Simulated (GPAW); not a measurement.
The system is PtSe2 (Sudovikovite).

```
CELL_PARAMETERS angstrom
3.72400 0.00000 0.00000
-1.86200 3.22508 0.00000
0.00000 0.00000 5.06200
ATOMIC_POSITIONS crystal
Pt 0.00000 0.00000 0.00000
Se 0.66667 0.33333 0.75000
Se 0.33333 0.66667 0.25000
```

- Program: GPAW 26.7.0
- Task: relaxation of cell and atoms
- Functional: LDA
- Potentials or basis: the program's PAW data sets (release 1.2.1) made for this functional
- Cutoff: 600 eV
- Basis: pw
- k mesh: 6 × 6 × 4
- Occupations: fermi-dirac, width 0.05 eV
- Spin: no spin polarisation

At the start: pressure -0.7 GPa; volume 20.27 Å³/atom.

Where does the relaxation end?

Over 9 steps the energy falls by 11.7 meV/atom and the volume is 19.26 Å³/atom (-5.0 %); space group P-3m1 (No. 164, to 0.05 Å).

Step by step:
```csv
step,energy change (eV),largest force (eV/Å),pressure (GPa),volume (Å³)
1,0.0000,0.1859,-0.69,60.80
2,-0.0014,0.1731,-0.72,60.72
3,-0.0182,0.2994,-0.56,58.05
4,-0.0228,0.0923,-0.54,58.84
5,-0.0243,0.0857,-0.33,58.65
6,-0.0302,0.0098,1.11,57.57
7,-0.0316,0.0408,1.11,57.57
8,-0.0346,0.0641,0.54,57.70
9,-0.0350,0.0282,0.17,57.77
```

Final structure:
```yaml
crystal:
  lattice:
    - [3.73406, 0.00000, 0.00000]
    - [-1.86703, 3.23379, 0.00000]
    - [0.00000, 0.00000, 4.78383]
  atoms:
    - { symbol: Pt, position: [0.00000, 0.00000, 0.00000] }
    - { symbol: Se, position: [0.66667, 0.33333, 0.73612] }
    - { symbol: Se, position: [0.33333, 0.66667, 0.26388] }
```

Caveat: the real-space grid changes only in steps as the cell moves.

Run time: the LDA cell relaxation behind this (3 atoms in its input) needed 2.6 min of wall time on one thread of AMD EPYC 7B13 (Zen 3). The host was shared with other jobs, which can slow a run.
